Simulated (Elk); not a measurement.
Band structure of LiPb

```xyz
2
Lattice="3.5263 0.0000 0.0000 0.0000 3.5263 0.0000 0.0000 0.0000 3.5263" Properties=species:S:1:pos:R:3 pbc="T T T"
Li    0.0000    0.0000    0.0000
Pb    1.7631    1.7631    1.7631
```

Atom numbers follow the list: Li1, Pb2.

Structure from Materials Project entry mp-2314 (possibly hypothetical), not relaxed further.

Spin–orbit coupling is left out, though it moves levels of the heavy atoms by tenths of an eV or more.

Method: DFT, PBE, all-electron APW+lo, Dirac cores, scalar-relativistic bands (Elk 11.2.3 with local patches).

Sampling and basis: a Γ-centred 9×9×9 k mesh, Fermi–Dirac smearing of 0.0272 eV, R·Kmax = 8 on the mean sphere radius, lmax = 10, no spin polarisation; no run of a second program bears this one out, and levels, gaps and moments can depend on Elk's basis and start.

Points in fractions of the reciprocal vectors of this cell: Γ (0, 0, 0), X (0, 0.5, 0), M (0.5, 0.5, 0), R (0.5, 0.5, 0.5). The path joins them by straight lines in the order Γ–X–M–Γ–R–X–R–M; legs that retrace an earlier one aren't tabulated. Energies are in eV from the Fermi level.

(1) Metal or insulator at this level of theory?

(2) Tabulate bands 5 to 11, counted from the lowest band of the run, along the path.

Results:

(1) No gap opens: metallic or semimetallic.

(2) 
| k (1/Å) | point | band 5 | band 6 | band 7 | band 8 | band 9 | band 10 | band 11 |
| --- | --- | --- | --- | --- | --- | --- | --- | --- |
| 0.00 | Γ | -16.69 | -16.69 | -10.63 | 2.21 | 2.21 | 2.21 | 5.44 |
| 0.18 |  | -16.70 | -16.69 | -10.53 | 1.12 | 2.35 | 2.35 | 5.64 |
| 0.36 |  | -16.72 | -16.68 | -10.24 | -0.68 | 2.76 | 2.76 | 5.73 |
| 0.53 |  | -16.74 | -16.68 | -9.79 | -2.35 | 3.39 | 3.39 | 5.81 |
| 0.71 |  | -16.74 | -16.68 | -9.32 | -3.60 | 4.14 | 4.14 | 5.89 |
| 0.89 | X | -16.72 | -16.68 | -9.09 | -4.09 | 4.58 | 4.58 | 5.92 |
| 1.07 |  | -16.71 | -16.69 | -8.99 | -4.00 | 2.99 | 4.72 | 6.04 |
| 1.25 |  | -16.71 | -16.68 | -8.67 | -3.74 | 0.92 | 4.58 | 5.10 |
| 1.43 |  | -16.73 | -16.63 | -8.19 | -3.38 | -0.92 | 3.36 | 5.65 |
| 1.60 |  | -16.75 | -16.58 | -7.65 | -3.02 | -2.31 | 2.50 | 6.21 |
| 1.78 | M | -16.76 | -16.56 | -7.37 | -2.87 | -2.87 | 2.18 | 6.46 |
| 1.99 |  | -16.75 | -16.59 | -7.76 | -2.66 | -2.52 | 2.64 | 6.05 |
| 2.20 |  | -16.74 | -16.66 | -8.58 | -2.06 | -1.74 | 3.93 | 5.00 |
| 2.41 |  | -16.72 | -16.72 | -9.42 | -1.10 | -0.78 | 3.87 | 5.62 |
| 2.62 |  | -16.71 | -16.70 | -10.08 | 0.13 | 0.32 | 2.97 | 6.12 |
| 2.83 |  | -16.69 | -16.69 | -10.49 | 1.46 | 1.51 | 2.41 | 5.86 |
| 3.04 | Γ | -16.69 | -16.69 | -10.63 | 2.21 | 2.21 | 2.21 | 5.44 |
| 3.26 |  | -16.69 | -16.69 | -10.48 | 1.70 | 1.70 | 1.74 | 6.16 |
| 3.48 |  | -16.72 | -16.72 | -10.02 | 0.79 | 0.79 | 0.89 | 7.60 |
| 3.70 |  | -16.75 | -16.75 | -9.27 | 0.00 | 0.00 | 0.08 | 7.59 |
| 3.92 |  | -16.71 | -16.71 | -8.28 | -0.56 | -0.52 | -0.52 | 5.60 |
| 4.14 |  | -16.63 | -16.63 | -7.15 | -0.93 | -0.74 | -0.74 | 3.98 |
| 4.36 |  | -16.58 | -16.58 | -6.18 | -0.89 | -0.73 | -0.73 | 2.85 |
| 4.58 | R | -16.56 | -16.56 | -5.79 | -0.67 | -0.67 | -0.67 | 2.43 |
| 4.79 |  | -16.58 | -16.57 | -6.14 | -1.19 | -0.66 | -0.45 | 2.57 |
| 5.00 |  | -16.65 | -16.59 | -6.94 | -2.11 | -0.35 | 0.19 | 2.99 |
| 5.21 |  | -16.75 | -16.63 | -7.81 | -2.95 | 0.39 | 1.20 | 3.71 |
| 5.42 |  | -16.72 | -16.67 | -8.51 | -3.58 | 1.57 | 2.49 | 4.72 |
| 5.63 |  | -16.71 | -16.69 | -8.94 | -3.96 | 3.13 | 3.85 | 6.02 |
| 5.84 | X | -16.72 | -16.68 | -9.09 | -4.09 | 4.58 | 4.58 | 5.92 |
| 7.10 | R | -16.56 | -16.56 | -5.79 | -0.67 | -0.67 | -0.67 | 2.43 |
| 7.33 |  | -16.59 | -16.56 | -6.14 | -1.22 | -1.22 | 0.17 | 2.38 |
| 7.55 |  | -16.69 | -16.56 | -6.77 | -2.07 | -2.07 | 2.20 | 2.29 |
| 7.77 |  | -16.77 | -16.56 | -7.22 | -2.66 | -2.66 | 2.21 | 4.74 |
| 8.00 | M | -16.76 | -16.56 | -7.37 | -2.87 | -2.87 | 2.18 | 6.46 |

Timing: the Elk run behind this (2 atoms in its input) took 40 s of wall time on one thread (processor not recorded). The command was `OMP_NUM_THREADS=1 elk`.
